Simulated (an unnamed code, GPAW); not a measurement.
## A script for ZnCdSe2 (GLLB-SC)

These are simulated results from GPAW 26.7.0, not measurements. The cell began as a database structure and was relaxed with r2SCAN in plane waves (unnamed code). It may be hypothetical. All runs are without spin polarisation.

It is tetragonal, P-4m2 (No. 115); a = 4.150 Å, c = 5.957 Å in the conventional setting, 25.65 Å³ an atom. Zn is surrounded by 4 Se at 2.47 Å; Cd is surrounded by 4 Se at 2.64 Å; Se is surrounded by 2 Zn at 2.47 Å and 2 Cd at 2.64 Å.

GLLB-SC is a model potential. Its fundamental gap is the Kohn-Sham gap plus a derivative discontinuity, which the script evaluates at the band edges among the listed k points. Its total energy isn't variational and serves nothing here.

Input script:

```python
import json
from ase import Atoms
from gpaw import GPAW, PW, FermiDirac

atoms = Atoms(['Zn', 'Cd', 'Se', 'Se'],
              cell=[[4.14984344, 0.0, 0.0], [0.0, 4.14984344, 0.0], [0.0, 0.0, 5.95691823]],
              scaled_positions=[[0.5, 0.5, 0.5], [0.0, 0.0, 0.0], [0.0, 0.5, 0.726218972], [0.5, 0.0, 0.273781028]],
              pbc=True)
calc = GPAW(mode=PW(400), xc='GLLBSC', kpts={'size': (4, 4, 4), 'gamma': True},
            occupations=FermiDirac(0.02), maxiter=100, legacy_gpaw=True, txt='gpaw.txt')
atoms.calc = calc
res = {'energy': atoms.get_potential_energy(force_consistent=True)}
res['electrons'] = calc.get_number_of_electrons()
res['k'] = calc.get_ibz_k_points().tolist()
res['levels'] = [calc.get_eigenvalues(kpt=i).tolist() for i in range(len(res['k']))]
points = [[0.0, 0.0, 0.0], [0.0, 0.5, 0.0], [0.5, 0.5, 0.0], [0.0, 0.0, 0.5], [0.0, 0.5, 0.5], [0.5, 0.5, 0.5]]
bands = calc.fixed_density(kpts=points, symmetry='off', nbands=round(res['electrons']) // 2 + 6, convergence={'bands': -2}, txt='bands.txt')
res['points'] = [bands.get_eigenvalues(kpt=i).tolist() for i in range(len(points))]
homo, lumo = bands.get_homo_lumo()
potential = calc.hamiltonian.xc.response.calculate_discontinuity_potential(homo, lumo)
res['discontinuity'] = bands.hamiltonian.xc.response.calculate_discontinuity(potential)
json.dump(res, open('results.json', 'w'))
print('free energy (eV):', round(res['energy'], 5))
```

Command: `python run.py`.

The log gpaw.txt, trimmed, then the last line on the terminal. An iter line gives the energy in eV and the logarithms of the changes of orbitals (plane waves alone) and density (c: converged):

```
___ ___ ___ _ _ _
 |   |   |_  | | | |

 | | | | | . | | | |

 |__ |  _|___|_____|  26.7.0
 |___|_|

Input parameters:
  kpts: {gamma: True,
         size: (4, 4, 4)}
  maxiter: 100
  mode: {ecut: 400.0,
         name: pw}
  occupations: {fixmagmom: False,
                name: fermi-dirac,
                width: 0.02}
  xc: GLLBSC

System changes: positions, numbers, cell, pbc, initial_charges, initial_magmoms

Initialize ...

species:
  Zn:
    name:    Zinc
    Z:       30.0
    valence: 12
    core:    18
    charge:  0.0  # [|e|]
    compensation charges:
      type: gauss
      rc: 0.37  # [Å]
      lmax: 2
    cutoffs:
      filter: 2.14  # [Å]
      core: 2.23  # [Å]
    projectors
    | kind |    occ | energy [eV] | rcut [Å] |

    |------|--------|-------------|----------|

    |   4s |  2.000 |      -8.797 |    1.286 |

    |   4p |  0.000 |      -3.452 |    1.270 |

    |   3d | 10.000 |     -13.837 |    1.180 |

    |    s |        |      18.415 |    1.286 |

    |    p |        |      23.759 |    1.270 |

    |    d |        |      13.374 |    1.180 |

    Using partial waves for Zn as LCAO basis

  Cd:
    name:    Cadmium
    Z:       48.0
    valence: 12
    core:    36
    charge:  0.0  # [|e|]
    compensation charges:
      type: gauss
      rc: 0.38  # [Å]
      lmax: 2
    cutoffs:
      filter: 2.12  # [Å]
      core: 2.62  # [Å]
    projectors
    | kind |    occ | energy [eV] | rcut [Å] |

    |------|--------|-------------|----------|

    |   5s |  2.000 |      -8.047 |    1.191 |

    |   5p |  0.000 |      -3.235 |    1.228 |

    |   4d | 10.000 |     -14.478 |    1.164 |

    |    s |        |      19.165 |    1.191 |

    |    p |        |      23.976 |    1.228 |

    |    d |        |      12.733 |    1.164 |

    Using partial waves for Cd as LCAO basis

  Se:
    name:    Selenium
    Z:       34.0
    valence: 6
    core:    28
    charge:  0.0  # [|e|]
    compensation charges:
      type: gauss
      rc: 0.27  # [Å]
      lmax: 2
    cutoffs:
      filter: 1.77  # [Å]
      core: 2.61  # [Å]
    projectors
    | kind |    occ | energy [eV] | rcut [Å] |

    |------|--------|-------------|----------|

    |   4s |  2.000 |     -19.929 |    0.847 |

    |   4p |  4.000 |      -9.440 |    1.005 |

    |    s |        |       7.282 |    0.847 |

    |    p |        |      17.771 |    1.005 |

    |    d |        |       0.000 |    0.847 |

    Using partial waves for Se as LCAO basis

Reference energy: -333039.691964  # eV

Spin-paired calculation

Convergence criteria:
 Maximum [total energy] change in last 3 cyles: 0.0005 eV / valence electron
 Maximum integral of absolute [dens]ity change: 0.0001 electrons / valence electron
 Maximum integral of absolute [eigenst]ate change: 4e-08 eV^2 / valence electron
 Maximum number of scf [iter]ations: 100
 (Square brackets indicate name in SCF output, whereas a 'c' in
 the SCF output indicates the quantity has converged.)

Symmetries present (total): 8

  ( 1  0  0)  ( 1  0  0)  ( 0  1  0)  ( 0  1  0)  ( 0 -1  0)  ( 0 -1  0)
  ( 0  1  0)  ( 0 -1  0)  ( 1  0  0)  (-1  0  0)  ( 1  0  0)  (-1  0  0)
  ( 0  0  1)  ( 0  0  1)  ( 0  0 -1)  ( 0  0 -1)  ( 0  0 -1)  ( 0  0 -1)

  (-1  0  0)  (-1  0  0)
  ( 0  1  0)  ( 0 -1  0)
  ( 0  0  1)  ( 0  0  1)

64 k-points: 4 x 4 x 4 Monkhorst-Pack grid + [1/8,1/8,1/8]
18 k-points in the irreducible part of the Brillouin zone
       k-points in crystal coordinates                weights
   0:     0.00000000    0.00000000    0.00000000          1/64
   1:     0.00000000    0.00000000    0.25000000          2/64
   2:     0.00000000    0.00000000    0.50000000          1/64
   3:     0.25000000    0.00000000    0.00000000          4/64
   4:     0.25000000    0.00000000    0.25000000          8/64
   5:     0.25000000    0.00000000    0.50000000          4/64
   6:     0.25000000    0.25000000    0.00000000          4/64
   7:     0.25000000    0.25000000    0.25000000          8/64
   8:     0.25000000    0.25000000    0.50000000          4/64
   9:     0.50000000    0.00000000    0.00000000          2/64
          ...
  17:     0.50000000    0.50000000    0.50000000          1/64

Wave functions: Plane wave expansion
  Cutoff energy: 400.000 eV
  Number of coefficients (min, max): 1854, 1884
  Pulay-stress correction: 0.000000 eV/Ang^3 (de/decut=0.000000)
  Using FFTW library
  ScaLapack parameters: grid=1x1, blocksize=None
  Wavefunction extrapolation:
    Improved wavefunction reuse through dual PAW basis

Occupation numbers: Fermi-Dirac:
  width: 0.0200  # eV

Eigensolver
   Davidson(niter=2)

Densities:
  Coarse grid: 20*20*28 grid
  Fine grid: 40*40*56 grid
  Total Charge: 0.000000

Density mixing:
  Method: separate
  Backend: msr1
  Linear mixing parameter: 0.05
  old densities: 10
  Width of damping distribution: 1.1
  Damping of long wavelength oscillations: 20

Hamiltonian:
  XC and Coulomb potentials evaluated on a 40*40*56 grid
  Using the GLLBSC Exchange-Correlation functional
  External potential:
    NoExternalPotential

XC parameters: GLLBSC functional being used consists of
  -----------------------------------------------------------------------
  | Weight | Module     | Description                                   |

  -----------------------------------------------------------------------
  |  1.000 | SCREENING  | GGA_X_PBE_SOL with 2 nearest neighbor stencil |

  |  1.000 | RESPONSE   | eps=0.0500 eV                                 |

  |  1.000 | XC         | GGA_C_PBE_SOL with 2 nearest neighbor stencil |

  -----------------------------------------------------------------------

Total number of cores used: 1

Number of atoms: 4
Number of atomic orbitals: 26
Number of bands in calculation: 26
Number of valence electrons: 36
Bands to converge: occupied

... initialized

Initializing position-dependent things.

Density initialized from atomic densities
Creating initial wave functions:
  26 bands from LCAO basis set

    .---------.
   /|         |

  / |         |

 * Se         |

 |  |         |

 |  |   Zn    |

 |  |         |

 |  .---------.
 | /  Se     /
 |/         /
 Cd--------*
Positions:
   0 Zn     2.074922    2.074922    2.978459    ( 0.0000,  0.0000,  0.0000)
   1 Cd     0.000000    0.000000    0.000000    ( 0.0000,  0.0000,  0.0000)
   2 Se     0.000000    2.074922    4.326027    ( 0.0000,  0.0000,  0.0000)
   3 Se     2.074922    0.000000    1.630891    ( 0.0000,  0.0000,  0.0000)

Unit cell:
           periodic     x           y           z      points  spacing
  1. axis:    yes    4.149843    0.000000    0.000000    20     0.2075
  2. axis:    yes    0.000000    4.149843    0.000000    20     0.2075
  3. axis:    yes    0.000000    0.000000    5.956918    28     0.2127

  Lengths:   4.149843   4.149843   5.956918
  Angles:   90.000000  90.000000  90.000000

Effective grid spacing dv^(1/3) = 0.2092

iter:   1   -13.580667
iter:   2   -13.871482   -0.94  -1.22
iter:   3   -13.098629   -2.15  -1.12
iter:   4   -12.225904   -1.86  -1.36
iter:   5   -12.206692   -2.36  -1.58
iter:   6   -12.098437   -3.17  -1.87
iter:   7   -12.145007   -3.99  -1.80
iter:   8   -12.169972   -4.33  -1.78
iter:   9   -12.209503   -3.77  -1.86
iter:  10   -12.344763   -3.16  -1.93
iter:  11   -12.340413   -4.71  -2.50
iter:  12   -12.393722   -3.90  -2.53
iter:  13   -12.395270   -4.82  -3.08
iter:  14   -12.394164c  -5.87  -4.30c
iter:  15   -12.391221c  -6.45  -4.43c
iter:  16   -12.393286c  -6.84  -4.35c
iter:  17   -12.392810c  -8.02c -4.70c

Converged after 17 iterations.

Energy contributions relative to reference atoms: (reference = -333039.691964)

Kinetic:       +116.130300
Potential:     -106.491915
External:        +0.000000
XC:             -22.787823
Entropy (-ST):   -0.000000
Local:           +0.756628
SIC:             +0.000000
--------------------------
Free energy:    -12.392810
Extrapolated:   -12.392810

GLLBSC response reference energy: 2.34892 eV (from HOMO)

Showing only first 2 kpts
 Kpt  Band  Eigenvalues  Occupancy
  0    16      2.34909    2.00000
  0    17      2.34909    2.00000
  0    18      3.50884    0.00000
  0    19      5.90462    0.00000

  1    16      2.01992    2.00000
  1    17      2.01992    2.00000
  1    18      4.74245    0.00000
  1    19      6.06176    0.00000

Fermi level: 3.03245

Gap: 1.160 eV
Transition (v -> c):
  (s=0, k=0, n=17, [0.00, 0.00, 0.00]) -> (s=0, k=0, n=18, [0.00, 0.00, 0.00])
No difference between direct/indirect transitions

free energy (eV): -12.39281
```

The gap in the log is over the mesh alone; results.json adds the listed points. GLLB-SC gives a gap of 1.66 eV (1.160 eV Kohn-Sham over the listed points plus 0.495 eV discontinuity). On the same cell, plane-wave PBE (unnamed code, 6×6×4 k points and the special points) gives a gap of 0.79 eV and r2SCAN a gap of 1.30 eV; on shared hosts these took about 12 and 29 core-seconds on the 4-atom cell. Semilocal gaps usually lie below measured ones.

The runs are scalar-relativistic, without spin-orbit coupling.
